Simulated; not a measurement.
The cell is COD entry 9009038, as deposited and not checked against the literature; nothing was relaxed.

An input for ScH2: DFT, PBE, all-electron PAW with datasets made for the crystal, scalar-relativistic.

```yaml
crystal:
  lattice:
    - [0.0, 2.39158, 2.39158]
    - [2.39158, 0.0, 2.39158]
    - [2.39158, 2.39158, 0.0]
  atoms:
    - { symbol: Sc, position: [0.0, 0.0, 0.0] }
    - { symbol: H, position: [0.25, 0.25, 0.25] }
    - { symbol: H, position: [0.75, 0.75, 0.75] }
kpoints:
  mp_grid: { grid: [10, 10, 10] }
  band_path:
    path:
      - [0.0, 0.0, 0.0]
      - [0.5, 0.0, 0.5]
      - [0.625, 0.25, 0.625]
      - [0.375, 0.375, 0.75]
      - [0.0, 0.0, 0.0]
      - [0.5, 0.5, 0.5]
      - [0.5, 0.25, 0.75]
      - [0.5, 0.0, 0.5]
    npoints: 8
scf:
  occupations: { method: fermi_dirac, width: 0.01 }
hamiltonian:
  xc: pbe
  pseudopotentials: { kind: all_electron, datasets: crystal }
output:
  forces: true
  stress: true
  eigenvalues: true
  efg: { contact_densities: true }
```

Set-up and iterations as logged by the program (the results part is left out, to be predicted):

```
hamiltonian.pseudopotentials.datasets: crystal makes datasets for this crystal and solves the spheres of its atoms anew in each pass: cutoff 280.0 eV, the density's 1120.0 eV; for an error of 0.50 meV an atom under PBE, 1.5 meV for the cell; an energy difference from a run of another recipe may be off by several times the error for the cell, under r2SCAN by more, where some 0.1 meV an atom stays at smaller errors; H in spheres of 0.767 Å, 1 of its electrons in bands; Sc in spheres of 1.296 Å, 11 of its electrons in bands
band count auto-derived: 13 (N_el = 13.0; filled up to band 7; 11 by the electrons, moments and atoms)
Engine: dft
Pseudopotentials: kind: all_electron
Pseudopotential: Sc, paw, valence charge 11, recommended cutoff 280 eV (normal), Koelling and Harmon's equation, gaussian nucleus
Pseudopotential: H, paw, valence charge 1, recommended cutoff 280 eV (normal), Koelling and Harmon's equation, gaussian nucleus
Functional definition: PBE
  parameter kappa = 0.804
  parameter beta = 0.06672455060314922
  exchange = pbe_x(kappa = kappa, mu = beta*pi^2/3)
  correlation = pbe_c(beta = beta)
Crystal: 3 atoms, lattice volume = 27.358 Å³
Basis set: ecut = 280 eV, 283 PW (Γ), exchange–correlation on 40×40×40 points (8 copies of the dense FFT grid, shifted against one another)
Bands: 13, of which v1, the nominal top of the filled ones, is band 7 counted from 1 (6 counted from 0)
Symmetry: 48 space group operations
Space group: Fm-3m (ITA 225), of the structure as read, at distance tolerance 3.0e-5 Å
k-points: 47 of 1000
Non-local potential: Sc, projectors of the file, l = 0: 2, l = 1: 2, l = 2: 2
Non-local potential: H, projectors of the file, l = 0: 1, l = 1: 1
PAW form: soft (Blöchl's): semilocal exchange-correlation on the pseudo side does not see the compensation charge
PAW one-centre angular grid: Sc, 590 points (default); XC on its mesh's 1937 points in the sphere
PAW one-centre angular grid: H, 110 points (default); XC on its mesh's 2071 points in the sphere
Initial density: superposition of atomic densities (neutral atoms: chi_scale 0, normalization atom)
Initial wavefunctions: pseudopotential atomic-orbital guess
Functional: x = pbe(κ = 0.804, μ = 0.2195149727645171), c = pbe(β = 0.06672455060314922)
iter 1 solved again at ethr=1.58e-2 eV; its pass at ethr=1.00e-1 eV (dr2=2.05e0 eV) is discarded
SCF iter   1: F=—  HF=-20830.032228 eV  |F-HF|=—  |Δ(HF+E_count)|=         —  Δρ=8.88e-2  dr2=2.06e0  ethr=1.58e-2  ⟨swp⟩=2.1  Hψ=3314  notcnv=0
iter 2 solved again at ethr=7.78e-4 eV; its pass at ethr=1.58e-2 eV (dr2=1.01e-1 eV) is discarded
SCF iter   2: F=—  HF=-20829.353312 eV  |F-HF|=—  |Δ(HF+E_count)|=   6.79e-1  Δρ=2.17e-2  dr2=1.01e-1  ethr=7.78e-4  ⟨swp⟩=2.1  Hψ=3159  notcnv=0  defer=1
SCF iter   3: F=—  HF=-20829.324860 eV  |F-HF|=—  |Δ(HF+E_count)|=   2.85e-2  Δρ=5.62e-3  dr2=8.58e-3  ethr=7.76e-4  ⟨swp⟩=3.2  Hψ=1497  notcnv=0  defer=1
SCF iter   4: F=—  HF=-20829.324407 eV  |F-HF|=—  |Δ(HF+E_count)|=   4.52e-4  Δρ=1.50e-3  dr2=4.51e-4  ethr=6.60e-5  ⟨swp⟩=3.3  Hψ=1601  notcnv=0
SCF iter   5: F=—  HF=-20829.325426 eV  |F-HF|=—  |Δ(HF+E_count)|=   1.02e-3  Δρ=4.62e-4  dr2=5.59e-5  ethr=3.47e-6  ⟨swp⟩=3.1  Hψ=1743  notcnv=0  defer=1
SCF iter   6: F=—  HF=-20829.325426 eV  |F-HF|=—  |Δ(HF+E_count)|=   7.68e-8  Δρ=8.52e-5  dr2=1.25e-6  ethr=4.30e-7  ⟨swp⟩=2.9  Hψ=1235  notcnv=0
SCF iter   7: F=—  HF=-20829.325426 eV  |F-HF|=—  |Δ(HF+E_count)|=   3.32e-7  Δρ=3.04e-5  dr2=2.76e-7  ethr=9.65e-9  ⟨swp⟩=3.0  Hψ=1051  notcnv=0
SCF iter   8: F=-20829.325426 eV  HF=-20829.325426 eV  |F-HF|=2.46e-8  |Δ(HF+E_count)|=   7.32e-8  Δρ=1.07e-5  dr2=3.38e-8  ethr=2.12e-9  ⟨swp⟩=2.0  Hψ=916  notcnv=0
```

Spin polarisation is left out, and whether a magnetic state lies lower isn't shown here.

Question: What pressure will this run report?

Answer: -0.47 GPa (positive in compression).

Question: Is there a band gap?

Answer: none: with an odd electron count and no spin polarisation the bands can't all be full, a metal in this set-up (spin order or a larger cell could open a gap).

The run behind this (3 atoms in its input) took 6.2 s on one thread (processor not recorded). The program was a development build.
